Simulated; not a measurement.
# Sn: what the functional changes

Aim: hold the geometry of Sn and change the functional (LDA, PBEsol, r²SCAN), with LAPW and PAW, to see how pressure and electronic structure move. Some runs scale the volume too.

Method: DFT, scalar-relativistic, functionals as named in each step.

1 further run of the same task is left out (it didn't finish).

**1. The structure to begin with**

The structure is tetragonal, space group I4/mmm (No. 139). The conventional cell has a = 3.182 Å, b = 3.182 Å, c = 5.831 Å, α = 90.00°, β = 90.00°, γ = 90.00°. Sn (site symmetry 4/mmm) has 4 Sn at 3.18 Å as nearest neighbours.

As a file:

```xyz
1
Lattice="-1.5908 1.5908 2.9156 1.5908 -1.5908 2.9156 1.5908 1.5908 -2.9156" Properties=species:S:1:pos:R:3 pbc="T T T"
Sn    0.0000    0.0000    0.0000
```

**2. LDA, LAPW**

input.yaml

```yaml
crystal:
  lattice:
    - [-1.59075, 1.59075, 2.91565]
    - [1.59075, -1.59075, 2.91565]
    - [1.59075, 1.59075, -2.91565]
  atoms:
    - { symbol: Sn, position: [0.0, 0.0, 0.0] }
kpoints:
  mp_grid: { grid: [18, 18, 18] }
  band_path:
    path:
      - [0.0, 0.0, 0.0]
      - [0.0, 0.0, 0.5]
      - [0.25, 0.25, 0.25]
      - [0.0, 0.5, 0.0]
      - [0.0, 0.0, 0.0]
      - [0.5, 0.5, -0.5]
      - [0.3244171603, 0.6755828397, -0.3244171603]
      - [-0.3244171603, 0.3244171603, 0.3244171603]
      - [0.0, 0.0, 0.0]
    npoints: 5
scf:
  occupations: { method: fermi_dirac, width: 0.03 }
hamiltonian:
  xc: lda
  pseudopotentials: { kind: all_electron, lapw: { basis_error: 0.001 } }
output:
  forces: true
  stress: true
  eigenvalues: true
```

On the command line:

```
> dft run input.yaml --threads 1 --pin off --max-ram 2048MiB --backend cpu --events-out ev --progress --plain --runs-dir out
```

**3. LDA, PAW**

input.yaml: that of step 2 with these lines changed.

```diff
@@ -25,3 +25,3 @@
   xc: lda
-  pseudopotentials: { kind: all_electron, lapw: { basis_error: 0.001 } }
+  pseudopotentials: { kind: paw }
 output:
@@ -30 +30,6 @@
   eigenvalues: true
+  efg: { contact_densities: true }
+  write_density: true
+  write_potential: true
+  elf: true
+  volumetric_format: npy
```

**4. PBEsol, LAPW**

input.yaml: that of step 3 with these lines changed.

```diff
@@ -24,4 +24,4 @@
 hamiltonian:
-  xc: lda
-  pseudopotentials: { kind: paw }
+  xc: pbesol
+  pseudopotentials: { kind: all_electron, lapw: { basis_error: 0.001 } }
 output:
@@ -30,6 +30 @@
   eigenvalues: true
-  efg: { contact_densities: true }
-  write_density: true
-  write_potential: true
-  elf: true
-  volumetric_format: npy
```

**5. PBEsol, PAW**

input.yaml: that of step 4 with these lines changed.

```diff
@@ -25,3 +25,3 @@
   xc: pbesol
-  pseudopotentials: { kind: all_electron, lapw: { basis_error: 0.001 } }
+  pseudopotentials: { kind: paw }
 output:
@@ -30 +30,2 @@
   eigenvalues: true
+  efg: { contact_densities: true }
```

**6. r²SCAN, LAPW**

input.yaml: that of step 5 with these lines changed.

```diff
@@ -24,4 +24,4 @@
 hamiltonian:
-  xc: pbesol
-  pseudopotentials: { kind: paw }
+  xc: r2scan
+  pseudopotentials: { kind: all_electron, lapw: { basis_error: 0.001 } }
 output:
@@ -30,2 +30 @@
   eigenvalues: true
-  efg: { contact_densities: true }
```

**7. r²SCAN, PAW**

input.yaml: that of step 6 with these lines changed.

```diff
@@ -25,3 +25,3 @@
   xc: r2scan
-  pseudopotentials: { kind: all_electron, lapw: { basis_error: 0.001 } }
+  pseudopotentials: { kind: paw }
 output:
@@ -30 +30,2 @@
   eigenvalues: true
+  efg: { contact_densities: true }
```

**8. r²SCAN, LAPW, volume × 1.04**

input.yaml

```yaml
crystal:
  lattice:
    - [-1.6116833216, 1.6116833216, 2.9540182158]
    - [1.6116833216, -1.6116833216, 2.9540182158]
    - [1.6116833216, 1.6116833216, -2.9540182158]
  atoms:
    - { symbol: Sn, position: [0.0, 0.0, 0.0] }
kpoints:
  mp_grid: { grid: [18, 18, 18] }
scf:
  occupations: { method: fermi_dirac, width: 0.03 }
hamiltonian:
  xc: r2scan
  pseudopotentials: { kind: all_electron, lapw: { basis_error: 0.001 } }
output:
  forces: true
  stress: true
  eigenvalues: true
```

**9. r²SCAN, PAW, volume × 1.04**

input.yaml: that of step 8 with these lines changed.

```diff
@@ -13,3 +13,3 @@
   xc: r2scan
-  pseudopotentials: { kind: all_electron, lapw: { basis_error: 0.001 } }
+  pseudopotentials: { kind: paw }
 output:
@@ -18 +18,2 @@
   eigenvalues: true
+  efg: { contact_densities: true }
```

(Steps that only read results are left out.)

**Question.** What will these runs give? Wanted: pressure, LDA; pressure, PBEsol; pressure, r²SCAN; pressure, r²SCAN, LAPW, volume × 1.04.

**Answer**, as computed:

| quantity | value |
| --- | --- |
| pressure, LDA (LAPW) | -5.22 GPa |
| pressure, PBEsol (LAPW) | -4.11 GPa |
| pressure, r²SCAN (LAPW) | -2.79 GPa |
| pressure, r²SCAN, LAPW, volume × 1.04 | -4.06 GPa |

In words: At the same cell the pressure rises in the order LDA (-5.2 GPa) < PBEsol (-4.1 GPa) < r²SCAN (-2.8 GPa) (LAPW): the lower it is, the smaller the cell that the functional wants. Over the pairs set side by side here (LDA, PBEsol, r²SCAN, r²SCAN), PAW stays within 0.01 GPa of LAPW.

Run times: 8 timed runs behind this took 12 to 33 s of wall time each (median 24 s), on one thread of AMD EPYC 7R13 (Zen 3). The hosts were shared, and the program was a development build.
